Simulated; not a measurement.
**BaO: the relaxed cell by functional**

The starting cell, a database entry at a slightly rescaled volume:

```yaml
crystal:
  lattice:
    - [0.00000, 2.76508, 2.76508]
    - [2.76508, 0.00000, 2.76508]
    - [2.76508, 2.76508, 0.00000]
  atoms:
    - { symbol: Ba, position: [0.00000, 0.00000, 0.00000] }
    - { symbol: O, position: [0.50000, 0.50000, 0.50000] }
```

Atoms and cell were relaxed at zero pressure with plane-wave PAW DFT (one set of PAW datasets, made under PBE, for all functionals; 420 eV, r2SCAN 500 eV; 8×8×8 Γ-centred mesh, fermi-dirac occupations of width 0.020 eV; no spin polarisation, no spin-orbit coupling, no dispersion correction), keeping the symmetry (Fm-3m, No. 225).

Four functionals were used, LDA, PBEsol, PBE and r2SCAN. Their relaxed conventional cells, unnamed:

```json
{"run": "A", "a (Å)": "5.490", "volume (Å³/atom)": "20.68"}
{"run": "B", "a (Å)": "5.573", "volume (Å³/atom)": "21.64"}
{"run": "C", "a (Å)": "5.544", "volume (Å³/atom)": "21.30"}
{"run": "D", "a (Å)": "5.434", "volume (Å³/atom)": "20.06"}
```

Question: Which run is LDA's and which PBE's?

Answer: D is LDA, which overbinds and gives the smallest cell, and B is PBE, as a rule the largest. Of the two between, A is PBEsol and C is r2SCAN, an order that varies from crystal to crystal. Formation energies in eV an atom: LDA -2.834, PBEsol -2.598, PBE -2.519, r2SCAN -2.760.

Caveats: each relaxation keeps the start's symmetry, so a distorted cell may lie lower; computed cells are at 0 K with fixed nuclei; formation energies are at zero smearing against the elements' usual phases under the same functional, gases as free molecules, uncorrected.

Time and hardware: 5 timed runs behind this (inputs of 2 atoms) took 2.3 to 4.2 s of wall time each (median 2.5 s), on 2 threads of AMD EPYC 9R45 (Zen 5). Launch command: `dft run input.yaml --threads 2 --pin off --max-ram 5632MiB --backend cpu --events-out ev --progress --plain --runs-dir out`. The hosts were shared, and the program was a development build.
